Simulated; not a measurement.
OsO4 on the (110) surface of GaAs, space group F-43m (No. 216) (top face towards +c; held atoms: 1, 2, 3, 4, 5, 6, 7, 8), one molecule per 45.6 Å². Starting structure (upright, lowest atom O over a top As site; the molecule's atoms stand last):

```
CELL_PARAMETERS angstrom
8.02671 0.00000 0.00000
0.00000 5.67574 0.00000
0.00000 0.00000 26.00613
ATOMIC_POSITIONS crystal
Ga 0.25000 0.50000 0.30762
Ga 0.75000 0.50000 0.30762
As 0.50000 0.25000 0.30762
As 0.00000 0.25000 0.30762
Ga 0.50000 0.00000 0.38478
Ga 0.00000 0.00000 0.38478
As 0.75000 0.75000 0.38478
As 0.25000 0.75000 0.38478
Ga 0.75000 0.50485 0.46676
Ga 0.25000 0.50485 0.46676
As 0.00000 0.25545 0.46254
As 0.50000 0.25545 0.46254
Ga 0.00000 0.93837 0.52484
Ga 0.50000 0.93837 0.52484
As 0.25000 0.72216 0.54962
As 0.75000 0.72216 0.54962
Os 0.75590 0.96945 0.68701
O 0.58104 0.97780 0.72520
O 0.75000 0.72216 0.64883
O 0.93076 0.96110 0.72520
O 0.76179 0.21675 0.64883
```

These are results of DFT PBE+D3(BJ), scalar-relativistic, plane waves, PAW, not measurements. Plane waves to 420 eV, a k mesh through Γ of 2×3×1 on the computed 21-atom cell and Gaussian smearing (0.05 eV); no spin polarisation. A dipole correction removes the field between periodic images along c.

E_ads is per molecule, from the clean relaxed slab and the free relaxed molecule; negative means bound; no zero-point or thermal terms, forces under 0.04 eV/Å, and the free molecule is spin-polarised where open-shell. Heights count from the highest slab atom.

Q: How strongly does it adsorb?

A: -0.67 eV.

Q: Does the molecule survive, and how close does it come to the surface?

A: It stays whole. Its lowest atom lies 1.14 Å over the highest slab atom; shortest contacts O–Ga 2.15 Å.

Q: How does the dipole along +c change?

A: The dipole changes by -0.104 e·Å a cell.

Each end is the local minimum that its start leads to.

Spin polarisation was left out, and a magnetic state may lie lower.

Wall-clock times, where recorded: PBE+D3(BJ) cell relaxation (2 atoms), 5.2 s; PBE+D3(BJ) single point (3 runs, 5 to 21 atoms), 2.3 to 16 s each; PBE+D3(BJ) relaxation (4 runs, 5 to 21 atoms), 19 s to 6.8 min each. They ran on 4 threads of various AMD EPYC, Arm Neoverse and Intel Xeon processors. Launch command of the longest: `dft run input.yaml --threads 4 --pin off --max-ram 10240MiB --backend cpu --events-out ev --progress --plain --runs-dir out`. This isn't a like-for-like benchmark. The hosts were shared with other jobs. The program was a development build.
